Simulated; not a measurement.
## Cu2WS4 single point

The input, for the program (plane waves, PAW):

```yaml
crystal:
  lattice:
    - [-2.6970604, 2.6970604, 4.98796757]
    - [2.6970604, -2.6970604, 4.98796757]
    - [2.6970604, 2.6970604, -4.98796757]
  atoms:
    - { symbol: W, position: [0.0, 0.0, 0.0] }
    - { symbol: Cu, position: [0.0, 0.5, 0.5] }
    - { symbol: Cu, position: [0.5, 0.0, 0.5] }
    - { symbol: S, position: [0.357, 0.357, 0.4762] }
    - { symbol: S, position: [0.643, 0.1192, 0.0] }
    - { symbol: S, position: [0.8808, 0.8808, 0.5238] }
    - { symbol: S, position: [0.1192, 0.643, 0.0] }
  symmetry: { tolerance: 0.0003 }
kpoints:
  mp_grid: { grid: [7, 7, 7], shift: [0, 0, 0] }
  band_path:
    path:
      - [0.0, 0.0, 0.0]
      - [0.0, 0.0, 0.5]
      - [0.25, 0.25, 0.25]
      - [0.0, 0.5, 0.0]
      - [0.0, 0.0, 0.0]
      - [0.5, 0.5, -0.5]
      - [0.32309272, 0.67690728, -0.32309272]
      - [-0.32309272, 0.32309272, 0.32309272]
      - [0.0, 0.0, 0.0]
      - [0.0, 0.0, 0.5]
      - [-0.14618544, 0.14618544, 0.5]
    npoints: 6
magnetization:
  spin_polarized: false
scf:
  occupations: { method: methfessel_paxton, width: 0.0766 }
  lower_state_search: "off"
  max_iter: 200
hamiltonian:
  pseudopotentials: { kind: paw }
  xc: r2scan
basis:
  ecutwfc: 500
  fft_grid_basis: typed
output:
  forces: true
  stress: true
  eigenvalues: true
  bader: true
  populations: true
  elf: true
  write_potential: true
  volumetric_format: npy
  dos:
    e_range: [-12, 8]
    de: 0.05
    projected: { site_lists: { Cu: [Cu], S: [S], W: [W] } }
checkpoint:
  read: saved_state
```

The run starts from an earlier solution of this cell. 

Excerpt of what it printed:

```
Pseudopotentials: kind: paw
Pseudopotential: W, paw, valence charge 14, recommended cutoff 500 eV (meta_gga), W.paw
Pseudopotential: Cu, paw, valence charge 19, recommended cutoff 500 eV (meta_gga), Cu.paw
Pseudopotential: S, paw, valence charge 6, recommended cutoff 500 eV (meta_gga), S.paw
Functional definition: r2SCAN
  exchange = r2scan_x(k0 = k0, k1 = k1, a1 = a1)
  correlation = r2scan_c
Crystal: 7 atoms, lattice volume = 145.133 Å³
Basis set: ecut = 500 eV, 3675 PW (Γ), exchange–correlation on 192×192×192 points (64 copies of the dense FFT grid, shifted against one another)
Bands: 46, of which v1, the nominal top of the filled ones, is band 38 counted from 1 (37 counted from 0)
Symmetry: 8 space group operations
Space group: I-42m (ITA 121), of the structure as read, at distance tolerance 1.6e-3 Å
k-points: 40 of 343 (time reversal used)
Initial density: read from a saved state, or passed on in memory by an earlier SCF of this step, an earlier step, the calling program or the single point that the run made first
Functional: x = r2scan, c = r2scan; τ floored in thin density (d = 2e-4 eV/Å³)
SCF iter   1: F=—  Δρ=8.77e-4  dr2=7.55e-4  dr2_τ=6.45e-4
SCF iter   2: F=—  S|Δr|=    0.00e0  Δρ=4.92e-4  dr2=2.78e-4  dr2_τ=6.54e-5
SCF iter   3: F=—  S|Δr|=    0.00e0  Δρ=7.63e-4  dr2=5.93e-4  dr2_τ=1.33e-5  recentre
SCF iter   4: F=—  S|Δr|=    0.00e0  Δρ=9.52e-5  dr2=1.63e-5  dr2_τ=1.24e-6
SCF iter   5: F=—  S|Δr|=    0.00e0  Δρ=6.27e-5  dr2=3.47e-6  dr2_τ=8.63e-7
SCF iter   6: F=—  S|Δr|=    0.00e0  Δρ=1.72e-5  dr2=3.40e-7  dr2_τ=2.85e-8
SCF iter   7: F=-27286.5074 eV  S|Δr|=    0.00e0  Δρ=3.27e-6  dr2=2.17e-8  dr2_τ=1.05e-9
Free energy (F): -27286.5074 eV
Harris-Foulkes:  -27286.5074 eV  (|F-HF|=9.63e-9)
Internal energy: -27286.5074 eV  (E = F + TS)
E sigma→0 (E₀):  -27286.5074 eV
Fermi energy:    7.8811 eV
--- Per-component energies (eV) ---
  E_band       = -1434.3971
  E_kinetic    = 1483.3956
  E_local      = -15308.9547  (includes V_loc(G=0)·N_el)
  E_nonlocal   = 912.4432
  E_hartree    = 6729.8595
  E_xc         = -784.3768
  E_vxc        = -888.7769  (∫ρ·V_xc dr)
  E_paw        = -14391.2233  (= ΣΔE_a)
  E_vpaw       = -1141.8086  (= ΣTr[D̂ρ^β])
  E_aug_tail   = 0.0002  (compensation charges beyond the density's cutoff)
  E_vtau       = 49.5797  (kinetic-family band-sum trace: ∫τ·v_τ [+ j·A + Jᵃ·Aᵃ] dr)
  E_ewald      = -5926.0218
  E_core_change = -1.6292  (= ΣΔE_core)
  E_smearing   = 0.0000  (= −TS)
--- Forces (eV/Å), atoms counted from 1 ---
  atom   1  W      0.0000     0.0000     0.0000
  atom   2  Cu     0.0000     0.0000     0.0000
  atom   3  Cu     0.0000     0.0000     0.0000
  atom   4  S      0.8521     0.8521     1.6585
  atom   5  S      0.8521    -0.8521    -1.6585
  atom   6  S     -0.8521    -0.8521     1.6585
  atom   7  S     -0.8521     0.8521    -1.6585
--- Stress (GPa, compression-positive) ---
        8.0055       0.0000       0.0000
        0.0000       8.0055       0.0000
        0.0000       0.0000       9.3439
  P = ⅓ Tr σ = 8.4516 GPa (84.516 kbar)
--- Löwdin populations: 7 sites ---
  site symbol       q [e]
     0      W     13.4226
     1     Cu     18.2631
     2     Cu     18.2631
     3      S      6.3579
     4      S      6.3579
     5      S      6.3579
     6      S      6.3579
  spilling = 0.0081 (of n_electrons = 76.0000)
```

Origin: a database entry at a rescaled volume. Caveats: forces this large suggest misplaced atoms in the database entry; atoms or cell far from equilibrium.

The run behind this (7 atoms in its input) took 2.1 min of wall time on one thread (processor not recorded). The program was a development build.
